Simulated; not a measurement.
The system is SnS.

```
Sn S
1.0
     0.00000    3.26514    3.26514
     3.26514    0.00000    3.26514
     3.26514    3.26514    0.00000
Sn S
1 1
Direct
  0.00000 0.00000 0.00000
  0.25000 0.25000 0.25000
```

Measurements of this composition are mostly on another form, of space group No. 62.

Base run:

| Item | Value |
| --- | --- |
| Program | unnamed code |
| Functional | RPBE |
| Potentials or basis | built-in PAW |
| Cutoff | 420 eV (not typed: the program's choice for these potentials) |
| k mesh | 7 × 7 × 7 |
| Occupations | fermi-dirac, width 0.05 eV |
| Spin | no spin polarisation |

Its results: band gap on the k mesh 0.51 eV, indirect (least direct gap 0.90 eV).

**Question.** The run is repeated on the same cell with these changes: functional from RPBE to LDA; occupations from fermi-dirac, width 0.05 eV to fixed. What comes out?

**Answer.** Band gap on the k mesh 0.28 eV, indirect (least direct gap 0.70 eV).

Caveats: spin-orbit coupling is left out, which moves the levels of the heavy elements; the k mesh misses the band edges, so the gap on the mesh is wider than the one along the path (some runs); the gap is small at this level, which inflates the dielectric constant (some runs); odd divisions of the mesh miss points on the zone boundary, where band edges often lie, so the gap on the mesh can be too wide (some runs).

Of two timed runs behind this (inputs of 2 atoms), the shorter needed 10 s of wall time and the longer 55 s, on 2 threads of Intel Xeon at 2.5 GHz (Skylake/Cascade Lake). Among them: RPBE band structure, 10 s. Launch command: `dft run input.yaml --threads 2 --pin off --max-ram 5632MiB --backend cpu --events-out ev --progress --plain --runs-dir out`. The hosts were shared, so the times are rough. The program was a development build.
